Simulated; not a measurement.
# SnS (Pnma): notebook, part 2 of 2

## Step 6: Single point, RPBE+D3(BJ), 24.19 Å³/atom

Input file input.yaml:

```yaml
crystal:
  lattice:
    - [11.2, 0.0, 0.0]
    - [0.0, 3.987, 0.0]
    - [0.0, 0.0, 4.334]
  atoms:
    - { symbol: Sn, position: [0.8806, 0.75, 0.8802] }
    - { symbol: Sn, position: [0.6194, 0.25, 0.3802] }
    - { symbol: Sn, position: [0.3806, 0.75, 0.6198] }
    - { symbol: Sn, position: [0.1194, 0.25, 0.1198] }
    - { symbol: S, position: [0.1492, 0.75, 0.5207] }
    - { symbol: S, position: [0.3508, 0.25, 0.0207] }
    - { symbol: S, position: [0.6492, 0.75, 0.9793] }
    - { symbol: S, position: [0.8508, 0.25, 0.4793] }
hamiltonian:
  xc: rpbe
  pseudopotentials: { kind: paw }
  dispersion: d3bj
kpoints:
  mp_grid: { grid: [3, 7, 6] }
scf:
  occupations: { method: fermi_dirac, width: 0.05 }
output:
  forces: true
  stress: true
  eigenvalues: true
  write_density: true
  write_potential: true
  elf: true
  volumetric_format: npy
```

Potentials or basis: built-in PAW.

On the command line:

```sh
dft run input.yaml --threads 2 --pin off --max-ram 5120MiB --backend cpu --events-out ev --progress --plain --runs-dir out
```

Run time: 13 s. Hardware: 2 threads of Arm Neoverse V2, shared host; peak memory 0.56 GiB.

The run converged. Its results:

```
Free energy            : -27767.8417 eV
Pressure               : -9.2 GPa
Largest force          : 0.259 eV/Å
Band gap on the k mesh : 0.98 eV, indirect (least direct gap 1.06 eV)
```

Caveat: odd divisions of the mesh miss points on the zone boundary, where band edges often lie, so the gap on the mesh can be too wide; spin-orbit coupling is left out, which moves the levels of the heavy elements; the PAW data sets come from PBE, with cores solved anew for the run's functional, which leaves a small shift of forces and pressure.

## Step 7: Single point, RPBE+D3(BJ), 24.68 Å³/atom (volume scaled by 1.02)

input.yaml, as its differences from that of step 6:

```diff
@@ -2,5 +2,5 @@
   lattice:
-    - [11.2, 0.0, 0.0]
-    - [0.0, 3.987, 0.0]
-    - [0.0, 0.0, 4.334]
+    - [11.2741743471, 0.0, 0.0]
+    - [0.0, 4.013404743, 0.0]
+    - [0.0, 0.0, 4.3627028232]
   atoms:
```

On the command line:

```sh
dft run input.yaml --threads 2 --pin off --max-ram 5120MiB --backend cpu --events-out ev --progress --plain --runs-dir out
```

It took 13 s on 2 threads of Arm Neoverse V2, shared host; peak memory 0.57 GiB.

It converged, with:

* Free energy: -27767.6102 eV
* Pressure: -9.9 GPa
* Largest force: 0.122 eV/Å
* Band gap on the k mesh: 1.03 eV, indirect (least direct gap 1.11 eV)

Caveat: odd divisions of the mesh miss points on the zone boundary, where band edges often lie, so the gap on the mesh can be too wide; spin-orbit coupling is left out, which moves the levels of the heavy elements; the PAW data sets come from PBE, with cores solved anew for the run's functional, which leaves a small shift of forces and pressure.

## Step 8: Single point, RPBE+D3(BJ), 25.16 Å³/atom (volume scaled by 1.04)

input.yaml, as its differences from that of step 7:

```diff
@@ -2,5 +2,5 @@
   lattice:
-    - [11.2741743471, 0.0, 0.0]
-    - [0.0, 4.013404743, 0.0]
-    - [0.0, 0.0, 4.3627028232]
+    - [11.3473853228, 0.0, 0.0]
+    - [0.0, 4.039466543, 0.0]
+    - [0.0, 0.0, 4.3910328562]
   atoms:
@@ -26,5 +26 @@
   eigenvalues: true
-  write_density: true
-  write_potential: true
-  elf: true
-  volumetric_format: npy
```

On the command line:

```sh
dft run input.yaml --threads 2 --pin off --max-ram 5120MiB --backend cpu --events-out ev --progress --plain --runs-dir out
```

Run time: 9.6 s. Hardware: 2 threads of Arm Neoverse V2, shared host; peak memory 0.58 GiB.

Results (log left out):

| Quantity | Value |
| --- | --- |
| Free energy | -27767.3638 eV |
| Pressure | -10.5 GPa |
| Largest force | 0.089 eV/Å |
| Band gap on the k mesh | 1.08 eV, indirect (least direct gap 1.16 eV) |

Caveat: odd divisions of the mesh miss points on the zone boundary, where band edges often lie, so the gap on the mesh can be too wide; spin-orbit coupling is left out, which moves the levels of the heavy elements; the PAW data sets come from PBE, with cores solved anew for the run's functional, which leaves a small shift of forces and pressure.

## Step 9: Single point, RPBE+D3(BJ), 25.64 Å³/atom (volume scaled by 1.06)

input.yaml, as its differences from that of step 8:

```diff
@@ -2,5 +2,5 @@
   lattice:
-    - [11.3473853228, 0.0, 0.0]
-    - [0.0, 4.039466543, 0.0]
-    - [0.0, 0.0, 4.3910328562]
+    - [11.4196636111, 0.0, 0.0]
+    - [0.0, 4.065196323, 0.0]
+    - [0.0, 0.0, 4.4190019724]
   atoms:
@@ -26 +26,5 @@
   eigenvalues: true
+  write_density: true
+  write_potential: true
+  elf: true
+  volumetric_format: npy
```

Potentials or basis: built-in PAW.

On the command line:

```sh
dft run input.yaml --threads 2 --pin off --max-ram 5120MiB --backend cpu --events-out ev --progress --plain --runs-dir out
```

Run time: 13 s. Hardware: 2 threads of Arm Neoverse V2, shared host; peak memory 0.59 GiB.

Results (log left out):

* Free energy: -27767.1065 eV
* Pressure: -10.8 GPa
* Largest force: 0.212 eV/Å
* Band gap on the k mesh: 1.13 eV, indirect (least direct gap 1.20 eV)

Caveat: odd divisions of the mesh miss points on the zone boundary, where band edges often lie, so the gap on the mesh can be too wide; spin-orbit coupling is left out, which moves the levels of the heavy elements; the PAW data sets come from PBE, with cores solved anew for the run's functional, which leaves a small shift of forces and pressure.

## Step 10: Equation of state, RPBE+D3(BJ)

Potentials or basis: built-in PAW.

No new run: the results of the series are fitted here.

What came out:

| Property | Result |
| --- | --- |
| Equilibrium volume | 20.84 Å³/atom (rough: see the caveat) |
| Bulk modulus at fixed shape and positions | 94 GPa (rough) |

Energy against volume, from the lowest point:
```
volume (Å³/atom)  energy (meV/atom)
          22.740               0.00
          23.224              21.17
          23.708              45.28
          24.192              71.98
          24.675             100.91
          25.159             131.72
          25.643             163.88
```

Caveat: the potentials were made for another functional, which shifts forces and pressure; the minimum lies near or beyond the end of the volumes run; the cell was scaled at fixed shape and fractional positions, which overstates the stiffness of a crystal with free parameters, most of all of layers and chains.

## Step 11: Against experiment

Step 2. A measured gap of SnS is 1.09 eV (indirect; 300 K; “Linear dichroism of the optical properties of SnS and SnSe van der Waals crystals”, 2024, arxiv:2409.17412); the calculated 0.80 eV misses it by -0.29 eV. 2 values of this kind are on record (1.09 to 1.16 eV); this one was drawn at random. Spin-orbit coupling on Sn is left out. The value is that of PBE, without temperature or zero-point motion. Semilocal functionals fall short of measured gaps as a rule.
